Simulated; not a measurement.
# BiSI (100): surface energy and levels, part 2 of 3

This session takes BiSI and sets out to cut the (100) surface, relax it and get its surface energy and levels.

DFT PBE+D3(BJ), scalar-relativistic, plane waves, PAW. The steps go on from the part before.

**4. Single point on the unrelaxed (100) slab**

The cell repeats along c, and a dipole correction in the vacuum removes the field between the copies.

input.yaml reads:

```yaml
crystal:
  lattice:
    - [4.1575440002, 0.0, 0.0]
    - [0.0, 10.1990212496, 0.0]
    - [0.0, 0.0, 26.1830006918]
  atoms:
    - { symbol: S, position: [0.75, 0.052317281, 0.2864453959] }
    - { symbol: Bi, position: [0.25, 0.8770779508, 0.2940068095] }
    - { symbol: I, position: [0.25, 0.3315680555, 0.3358808554] }
    - { symbol: I, position: [0.75, 0.6684319445, 0.3409131286] }
    - { symbol: Bi, position: [0.75, 0.1229220492, 0.3827871744] }
    - { symbol: S, position: [0.25, 0.947682719, 0.390348588] }
    - { symbol: S, position: [0.75, 0.447682719, 0.448048404] }
    - { symbol: Bi, position: [0.25, 0.6229220492, 0.4556098176] }
    - { symbol: I, position: [0.25, 0.1684319445, 0.4974838634] }
    - { symbol: I, position: [0.75, 0.8315680555, 0.5025161366] }
    - { symbol: Bi, position: [0.75, 0.3770779508, 0.5443901824] }
    - { symbol: S, position: [0.25, 0.552317281, 0.551951596] }
    - { symbol: S, position: [0.75, 0.052317281, 0.609651412] }
    - { symbol: Bi, position: [0.25, 0.8770779508, 0.6172128256] }
    - { symbol: I, position: [0.25, 0.3315680555, 0.6590868714] }
    - { symbol: I, position: [0.75, 0.6684319445, 0.6641191446] }
    - { symbol: Bi, position: [0.75, 0.1229220492, 0.7059931905] }
    - { symbol: S, position: [0.25, 0.947682719, 0.7135546041] }
basis:
  ecutwfc: 420
kpoints:
  mp_grid: { grid: [7, 3, 1] }
hamiltonian:
  xc: pbe
  dispersion: d3bj
scf:
  occupations: { method: gaussian, width: 0.05 }
output:
  forces: true
  stress: true
  eigenvalues: true
  write_density: true
  write_potential: true
  elf: true
  volumetric_format: npy
efield:
  axis: 3
  dipole_correction: true
```

Command:

```
$ dft run input.yaml --threads 2 --pin off --max-ram 5120MiB --backend cpu --events-out ev --progress --plain --runs-dir out
```

What it wrote:

```text
Warning: RAYON_NUM_THREADS=2 ignored (pool sized by the plan → 2); use --threads N
Engine: dft, aarch64-unknown-linux-gnu
Pseudopotentials: kind: paw
Pseudopotential: S, paw, valence charge 6, recommended cutoff 420 eV (normal), S.paw
Pseudopotential: Bi, paw, valence charge 15, recommended cutoff 420 eV (normal), Bi.paw
Pseudopotential: I, paw, valence charge 17, recommended cutoff 420 eV (normal), I.paw
Functional definition: PBE
  parameter kappa = 0.804
  parameter beta = 0.06672455060314922
  exchange = pbe_x(kappa = kappa, mu = beta*pi^2/3)
  correlation = pbe_c(beta = beta)
Crystal: 18 atoms, lattice volume = 1110.235 Å³
Basis set: ecut = 420 eV, 21581 PW (Γ), exchange–correlation on 60×144×360 points (8 copies of the dense FFT grid, shifted against one another)
Bands: 137, of which v1, the nominal top of the filled ones, is band 114 counted from 1 (113 counted from 0)
Symmetry: 2 space group operations
k-points: 8 of 21 (time reversal used)
Non-local potential: S, projectors of the file, l = 0: 2, l = 1: 2, l = 2: 2
Non-local potential: Bi, projectors of the file, l = 0: 2, l = 1: 2, l = 2: 2, l = 3: 2
Non-local potential: I, projectors of the file, l = 0: 2, l = 1: 2, l = 2: 2, l = 3: 2
PAW form: soft (Blöchl's): semilocal exchange-correlation on the pseudo side does not see the compensation charge
PAW one-centre angular grid: S, 110 points (default); XC on 64 Gauss nodes
PAW one-centre angular grid: Bi, 590 points (default); XC on 64 Gauss nodes
PAW one-centre angular grid: I, 590 points (default); XC on 64 Gauss nodes
Initial density: superposition of atomic densities (neutral atoms: chi_scale 0, normalization atom), corrected by the library's trained network
Initial wavefunctions: pseudopotential atomic-orbital guess
Functional: x = pbe(κ = 0.804, μ = 0.2195149727645171), c = pbe(β = 0.06672455060314922)
SCF iter   1: F=—  HF=-124881.251120 eV  |F-HF|=—  |Δ(HF+E_count)|=         —  Δρ=8.87e-4  dr2=9.47e-3  ethr=1.77e-3  p=0.000 e·Å  D=7.93e-14 V/Å  ΔV_dip=-0.00 eV  dr2_dipole=3.75e-9  V_vac-E_F(+/−)=4.44/4.44 eV  ⟨swp⟩=8.6  Hψ=5127  notcnv=0  defer=22
efield: sawtooth ramp at fractional position 0.9500 (placed from the atoms, in the widest stretch of the axis that holds none; the zero of the levels goes with the place), width 0.1000; the density the first Hamiltonian is built on has a dipole p = 0.000 e·Å; the dipole correction subtracts the counter field D = 7.93e-14 V/Å, which shifts the + side's vacuum level by -0.00 eV against the − side's; the planar-averaged density in the ramp window peaks in size at 1.1e-5 e/Å³
preconditioner: auto → Resta (q_TF=auto, 2.096 Å⁻¹)  ε∞=2.8  [insulator: Δε(μ)=1.456 eV  Ē_g=8.698 eV  σ=0.050 eV  W_gap=1.00  n_scr=196 (ndim 8)  ℏωp=11.6 eV  f_vac=0.493  D(μ)=0.00/eV (n_scr^D=0)  ε∞_Penn≈2.8  vacuum switching on, ρ_ref=5.5e-3 e/Å³]
SCF iter   2: F=—  HF=-124881.259384 eV  |F-HF|=—  |Δ(HF+E_count)|=   8.26e-3  Δρ=5.06e-4  dr2=3.17e-3  ethr=4.15e-6  p=-0.000 e·Å  D=-8.81e-6 V/Å  ΔV_dip=0.00 eV  dr2_dipole=7.97e-9  V_vac-E_F(+/−)=4.43/4.43 eV  ⟨swp⟩=3.1  Hψ=2361  notcnv=0  defer=50
SCF iter   3: F=—  HF=-124881.261288 eV  |F-HF|=—  |Δ(HF+E_count)|=   1.90e-3  Δρ=2.41e-4  dr2=6.63e-4  ethr=1.39e-6  p=0.000 e·Å  D=5.33e-6 V/Å  ΔV_dip=-0.00 eV  dr2_dipole=4.67e-9  V_vac-E_F(+/−)=4.40/4.40 eV  ⟨swp⟩=2.0  Hψ=1282  notcnv=0  defer=50
SCF iter   4: F=—  HF=-124881.262015 eV  |F-HF|=—  |Δ(HF+E_count)|=   7.27e-4  Δρ=7.28e-5  dr2=1.50e-4  ethr=2.91e-7  p=-0.000 e·Å  D=-3.16e-6 V/Å  ΔV_dip=0.00 eV  dr2_dipole=2.86e-9  V_vac-E_F(+/−)=4.39/4.39 eV  ⟨swp⟩=2.0  Hψ=1390  notcnv=0  defer=50
SCF iter   5: F=—  HF=-124881.262041 eV  |F-HF|=—  |Δ(HF+E_count)|=   2.55e-5  Δρ=4.19e-5  dr2=9.42e-5  ethr=6.57e-8  p=0.000 e·Å  D=4.27e-6 V/Å  ΔV_dip=-0.00 eV  dr2_dipole=4.21e-9  V_vac-E_F(+/−)=4.38/4.39 eV  ⟨swp⟩=2.0  Hψ=1247  notcnv=0  defer=50
SCF iter   6: F=—  HF=-124881.261981 eV  |F-HF|=—  |Δ(HF+E_count)|=   6.01e-5  Δρ=1.51e-5  dr2=5.58e-6  ethr=4.13e-8  p=0.000 e·Å  D=2.95e-7 V/Å  ΔV_dip=-0.00 eV  dr2_dipole=8.21e-12  V_vac-E_F(+/−)=4.39/4.39 eV  ⟨swp⟩=2.0  Hψ=1179  notcnv=0  defer=50
SCF iter   7: F=—  HF=-124881.261983 eV  |F-HF|=—  |Δ(HF+E_count)|=   1.96e-6  Δρ=5.44e-6  dr2=7.72e-7  ethr=2.45e-9  p=0.000 e·Å  D=1.57e-6 V/Å  ΔV_dip=-0.00 eV  dr2_dipole=1.20e-9  V_vac-E_F(+/−)=4.39/4.39 eV  ⟨swp⟩=2.0  Hψ=1497  notcnv=0  defer=50
SCF iter   8: F=—  HF=-124881.261983 eV  |F-HF|=—  |Δ(HF+E_count)|=   4.68e-7  Δρ=1.92e-6  dr2=1.03e-7  ethr=3.39e-10  p=-0.000 e·Å  D=-2.61e-6 V/Å  ΔV_dip=0.00 eV  dr2_dipole=2.87e-9  V_vac-E_F(+/−)=4.39/4.39 eV  ⟨swp⟩=2.0  Hψ=1538  notcnv=0  defer=50
SCF iter   9: F=-124881.261983 eV  HF=-124881.261983 eV  |F-HF|=7.71e-9  |Δ(HF+E_count)|=   4.11e-8  Δρ=8.05e-7  dr2=1.71e-8  ethr=4.39e-11  p=0.000 e·Å  D=3.25e-6 V/Å  ΔV_dip=-0.00 eV  dr2_dipole=3.96e-9  V_vac-E_F(+/−)=4.39/4.39 eV  ⟨swp⟩=22.8  Hψ=10194  notcnv=0
SCF 1 converged in 9 iterations: F = -124881.261983 eV  dr2 = 1.71e-8
SCF converged after 9 iterations
Free energy (F): -124881.261983 eV
Harris-Foulkes:  -124881.261983 eV  (|F-HF|=7.71e-9)
Internal energy: -124881.261983 eV  (E = F + TS)
E sigma→0 (E₀):  -124881.261983 eV
Fermi energy:    1.703565 eV
Dipole field:    D = -0.000033 V/Å  (p = -0.000201 e·Å, saw-weighted, corrected)
Work function:   Φ+ = 4.3855 eV   Φ− = 4.3846 eV
Levels:          The Fermi level and band energies are counted from a zero that moves with the ramp; work functions are not
--- Per-component energies (eV) ---
  E_band       = -4321.792338
  E_kinetic    = 3573.810119
  E_local      = -155152.263639  (includes V_loc(G=0)·N_el)
  E_nonlocal   = 2999.424672
  E_hartree    = 75329.842999
  E_xc         = -2257.912967
  E_vxc        = -2159.096176  (∫ρ·V_xc dr)
  E_paw        = -96475.728603  (= ΣΔE_a)
  E_vpaw       = -4243.347122  (= ΣTr[D̂ρ^β])
  E_aug_tail   = -0.002627  (compensation charges beyond the density's cutoff)
  E_efield     = 0.000000  (sawtooth field / dipole correction)
  E_vefield    = 0.000000  (∫n·V_field dr)
  E_ewald      = 47107.204862
  E_disp       = -5.636800  (pairwise vdW)
  E_smearing   = -0.000000  (= −TS)
  E_closure    = -0.000000  (closes the sum)
  Σ components = -124881.261983   (vs F -124881.261983, Δ=0.00e0)
--- Forces (eV/Å), atoms counted from 1 ---
  atom   1  S      0.00000000    -0.16803885    -0.39125749
  atom   2  Bi     0.00000000     0.33581667     0.84092166
  atom   3  I      0.00000000    -0.32749026     0.13843170
  atom   4  I      0.00000000    -0.09606535    -0.20981957
  atom   5  Bi     0.00000000     0.70515592    -0.03016210
  atom   6  S      0.00000000    -0.38494763    -0.38300958
  atom   7  S      0.00000000     0.01502509     0.03065309
  atom   8  Bi     0.00000000    -0.15333847     0.04392581
  atom   9  I      0.00000000    -0.08960293    -0.05620446
  atom  10  I      0.00000000     0.08962531     0.05624150
  atom  11  Bi     0.00000000     0.15332411    -0.04400299
  atom  12  S      0.00000000    -0.01502979    -0.03061289
  atom  13  S      0.00000000     0.38494226     0.38302977
  atom  14  Bi     0.00000000    -0.70513849     0.03010250
  atom  15  I      0.00000000     0.09605284     0.20984565
  atom  16  I      0.00000000     0.32747627    -0.13841334
  atom  17  Bi     0.00000000    -0.33581162    -0.84094243
  atom  18  S      0.00000000     0.16804706     0.39128807
  max |Σ_I F_I| component: 1.49e-5 eV/Å
--- Stress (GPa, compression-positive) ---
        0.100213       0.000000       0.000000
        0.000000      -0.068849       0.011493
        0.000000       0.011493      -0.284792
  P = ⅓ Tr σ = -0.0845 GPa (-0.845 kbar)
--- Band table (eV; the first three rows and the last of 8) ---
  k-point 0: bands = ["-43.1785", "-43.1784", "-43.1771", "-43.1770", "-43.1631", "-43.1629", "-43.1613", "-43.1610", "-43.1178", "-43.1177", "-43.1090", "-43.1086", "-43.0889", "-43.0888", "-43.0785", "-43.0782", "-43.0770", "-43.0769", "-43.0690", "-43.0688", "-42.6566", "-42.6565", "-42.6546", "-42.6545", "-42.5823", "-42.5823", "-42.5514", "-42.5513", "-42.5361", "-42.5360", "-21.9027", "-21.9026", "-21.8912", "-21.8911", "-21.8877", "-21.8877", "-21.8629", "-21.8628", "-21.8564", "-21.8564", "-21.7445", "-21.7390", "-21.7327", "-21.7315", "-21.7270", "-21.7108", "-21.6962", "-21.6953", "-21.6916", "-21.6915", "-21.6878", "-21.6738", "-21.6663", "-21.6662", "-21.6622", "-21.6622", "-21.6526", "-21.6525", "-21.6481", "-21.6480", "-12.8739", "-12.7708", "-12.6499", "-11.2728", "-11.1792", "-10.9712", "-10.9418", "-10.8856", "-10.7273", "-10.5961", "-10.4581", "-10.3424", "-8.9694", "-8.8267", "-8.7150", "-7.5447", "-7.3161", "-7.1158", "-3.1740", "-3.1459", "-2.8853", "-2.2464", "-2.1234", "-2.1015", "-2.0882", "-1.9923", "-1.7785", "-1.6662", "-1.1587", "-1.1032", "-0.7859", "-0.7747", "-0.7556", "-0.7474", "-0.7086", "-0.5751", "-0.5511", "-0.3407", "-0.2174", "-0.1839", "-0.1132", "-0.1051", "-0.0724", "0.0134", "0.0191", "0.1248", "0.1780", "0.2628", "0.2845", "0.5170", "0.5786", "0.6367", "0.8089", "0.8433", "2.6644", "2.6851", "2.8781", "3.1880", "3.3596", "3.4266", "3.5120", "3.5298", "3.5440", "3.6863", "3.8510", "3.9503", "4.2663", "4.5988", "4.6523", "4.7574", "4.8475", "4.9114", "5.8018", "5.9147", "6.2987", "6.6180", "6.7875"]
  k-point 1: bands = ["-43.1785", "-43.1785", "-43.1771", "-43.1770", "-43.1631", "-43.1629", "-43.1613", "-43.1610", "-43.1178", "-43.1177", "-43.1090", "-43.1086", "-43.0889", "-43.0888", "-43.0785", "-43.0782", "-43.0770", "-43.0769", "-43.0690", "-43.0688", "-42.6566", "-42.6565", "-42.6546", "-42.6545", "-42.5823", "-42.5823", "-42.5514", "-42.5514", "-42.5361", "-42.5360", "-21.9027", "-21.9026", "-21.8912", "-21.8911", "-21.8877", "-21.8877", "-21.8629", "-21.8628", "-21.8564", "-21.8564", "-21.7445", "-21.7390", "-21.7327", "-21.7315", "-21.7270", "-21.7108", "-21.6962", "-21.6953", "-21.6916", "-21.6916", "-21.6878", "-21.6738", "-21.6663", "-21.6662", "-21.6622", "-21.6622", "-21.6526", "-21.6525", "-21.6481", "-21.6480", "-12.8232", "-12.7653", "-12.7051", "-11.3592", "-11.2519", "-11.0771", "-10.8419", "-10.7694", "-10.6514", "-10.6165", "-10.3657", "-10.3241", "-8.9792", "-8.8965", "-8.8476", "-7.4088", "-7.2975", "-7.1974", "-3.1161", "-3.1009", "-2.9238", "-2.1865", "-2.1155", "-2.0540", "-1.9019", "-1.8843", "-1.6938", "-1.5914", "-1.3843", "-1.2935", "-1.1240", "-1.0985", "-0.9412", "-0.8358", "-0.7706", "-0.7171", "-0.4730", "-0.4535", "-0.2130", "-0.1255", "-0.1080", "-0.0581", "-0.0114", "0.0222", "0.0878", "0.3004", "0.3692", "0.4711", "0.5919", "0.6507", "0.6841", "0.7188", "0.8078", "0.9679", "2.4393", "2.6209", "2.6826", "2.9567", "3.1902", "3.3806", "3.4312", "3.4751", "3.5723", "3.6424", "3.6590", "3.9008", "4.5220", "4.6964", "4.7172", "4.8020", "4.8585", "4.9281", "5.9541", "6.0823", "6.3217", "6.4219", "6.5347"]
  k-point 2: bands = ["-43.1784", "-43.1784", "-43.1771", "-43.1771", "-43.1630", "-43.1629", "-43.1613", "-43.1610", "-43.1178", "-43.1177", "-43.1090", "-43.1086", "-43.0889", "-43.0888", "-43.0785", "-43.0782", "-43.0769", "-43.0768", "-43.0689", "-43.0687", "-42.6565", "-42.6564", "-42.6546", "-42.6545", "-42.5823", "-42.5823", "-42.5515", "-42.5514", "-42.5360", "-42.5359", "-21.8996", "-21.8995", "-21.8908", "-21.8907", "-21.8901", "-21.8900", "-21.8616", "-21.8615", "-21.8580", "-21.8580", "-21.7428", "-21.7380", "-21.7337", "-21.7331", "-21.7246", "-21.7105", "-21.6989", "-21.6949", "-21.6887", "-21.6886", "-21.6849", "-21.6751", "-21.6659", "-21.6658", "-21.6639", "-21.6639", "-21.6512", "-21.6512", "-21.6498", "-21.6497", "-12.7353", "-12.6344", "-12.5151", "-11.1727", "-11.0842", "-10.9137", "-10.8874", "-10.7836", "-10.6798", "-10.5369", "-10.4103", "-10.2985", "-9.0896", "-8.9733", "-8.8918", "-7.6547", "-7.4680", "-7.2913", "-3.0656", "-3.0403", "-2.9014", "-2.6253", "-2.6150", "-2.5977", "-2.1593", "-2.0307", "-1.7494", "-1.7451", "-1.6045", "-1.3939", "-1.3128", "-1.1927", "-1.0342", "-0.9380", "-0.8662", "-0.7142", "-0.5794", "-0.5097", "-0.4707", "-0.2939", "-0.2601", "-0.1959", "0.0407", "0.0522", "0.2473", "0.2772", "0.3610", "0.3895", "0.4977", "0.4991", "0.7256", "0.7698", "0.8219", "0.8707", "2.6482", "2.7590", "3.0182", "3.3092", "3.3146", "3.4299", "3.4891", "3.6098", "3.7977", "3.8044", "4.0356", "4.0834", "4.4452", "4.6515", "4.7809", "4.7882", "4.9339", "4.9496", "5.9847", "6.1146", "6.7541", "6.8300", "6.9767"]
  k-point 7: bands = ["-43.1781", "-43.1780", "-43.1773", "-43.1772", "-43.1626", "-43.1626", "-43.1613", "-43.1613", "-43.1178", "-43.1177", "-43.1089", "-43.1088", "-43.0890", "-43.0889", "-43.0785", "-43.0785", "-43.0767", "-43.0766", "-43.0686", "-43.0685", "-42.6561", "-42.6561", "-42.6547", "-42.6546", "-42.5823", "-42.5823", "-42.5516", "-42.5515", "-42.5358", "-42.5357", "-21.9036", "-21.9036", "-21.8916", "-21.8916", "-21.8837", "-21.8836", "-21.8648", "-21.8647", "-21.8527", "-21.8526", "-21.7518", "-21.7508", "-21.7233", "-21.7219", "-21.7160", "-21.7121", "-21.7020", "-21.6984", "-21.6804", "-21.6804", "-21.6771", "-21.6770", "-21.6759", "-21.6752", "-21.6595", "-21.6595", "-21.6564", "-21.6563", "-21.6409", "-21.6408", "-11.6884", "-11.6494", "-11.5923", "-11.0348", "-11.0280", "-10.9825", "-10.6663", "-10.6052", "-10.5978", "-10.5347", "-10.0597", "-10.0546", "-9.2223", "-9.1953", "-9.1314", "-8.6079", "-8.5969", "-8.5381", "-3.4378", "-3.3873", "-3.3547", "-3.1757", "-3.1137", "-3.0616", "-2.5738", "-2.5318", "-2.2844", "-2.0992", "-2.0493", "-1.9457", "-1.7310", "-1.6784", "-1.6079", "-1.4087", "-1.3865", "-1.2184", "-0.8636", "-0.7805", "-0.7141", "-0.5842", "-0.4605", "-0.3778", "-0.3155", "-0.1874", "-0.0997", "-0.0346", "0.0100", "0.1304", "0.2106", "0.2454", "0.4672", "0.5158", "0.6798", "0.7382", "3.0511", "3.2139", "3.3270", "3.4867", "3.6150", "3.7393", "3.9984", "4.0770", "4.1043", "4.2051", "4.2673", "4.3273", "4.7709", "4.8485", "5.0495", "5.1156", "5.3159", "5.4723", "6.8495", "6.9887", "7.2268", "7.3241", "7.5409"]
```

It took 1.8 min on 2 threads of Arm Neoverse V2, shared host; peak memory 2.3 GiB.

This gives gap on the mesh 1.47 eV; ionisation potential 5.12 eV; electron affinity 3.65 eV.

Density in a lattice plane of the grid's cell (edges 10.20 and 26.18 Å, at 0.250 of the third edge), which holds Bi and I and S.

Ten even steps from ' ' (0.00 e/Å³) to '@' (12.29 e/Å³):
```
                    
                    
                    
                    
                    
                    
      %%..          
                  --
                    
  ..@@              
            ++..    
                    
      ++..          
                ..++
                    
                    
                    
                    
                    
                    
```
Columns run along the first of these edges and rows up along the second, over one cell in 10 and 20 even steps from the bottom left corner. Atoms in the plane (fractional): Bi at (0.88, 0.29), I at (0.33, 0.34), S at (0.95, 0.39), Bi at (0.62, 0.46), I at (0.17, 0.50), S at (0.55, 0.55), Bi at (0.88, 0.62), I at (0.33, 0.66), S at (0.95, 0.71).

ELF in the same plane.

Values, 12 rows by 6 columns:
```
0.00 0.00 0.00 0.00 0.00 0.00
0.00 0.00 0.00 0.00 0.00 0.01
0.77 0.02 0.16 0.01 0.00 0.75
0.51 0.35 0.34 0.34 0.07 0.23
0.17 0.02 0.10 0.77 0.52 0.52
0.34 0.39 0.37 0.37 0.27 0.06
0.79 0.06 0.06 0.13 0.52 0.64
0.29 0.38 0.52 0.35 0.06 0.31
0.13 0.01 0.42 0.01 0.02 0.61
0.00 0.00 0.00 0.00 0.00 0.01
0.00 0.00 0.00 0.00 0.00 0.00
0.00 0.00 0.00 0.00 0.00 0.00
```
Columns run along the first of these edges and rows up along the second, over one cell in 6 and 12 even steps from the bottom left corner. Atoms in the plane (fractional): Bi at (0.88, 0.29), I at (0.33, 0.34), S at (0.95, 0.39), Bi at (0.62, 0.46), I at (0.17, 0.50), S at (0.55, 0.55), Bi at (0.88, 0.62), I at (0.33, 0.66), S at (0.95, 0.71).

Both are smooth fields of the valence electrons: close to the nuclei they are not physical.

Outside the cores ELF peaks at 0.93 beside S, off the lines to its neighbours, 0.8 Å from S; 0.89 in the shell around S, 0.8 Å from S; 0.83 beside I, off the lines to its neighbours, 1.4 Å from I.

[end of part 2 of 3]
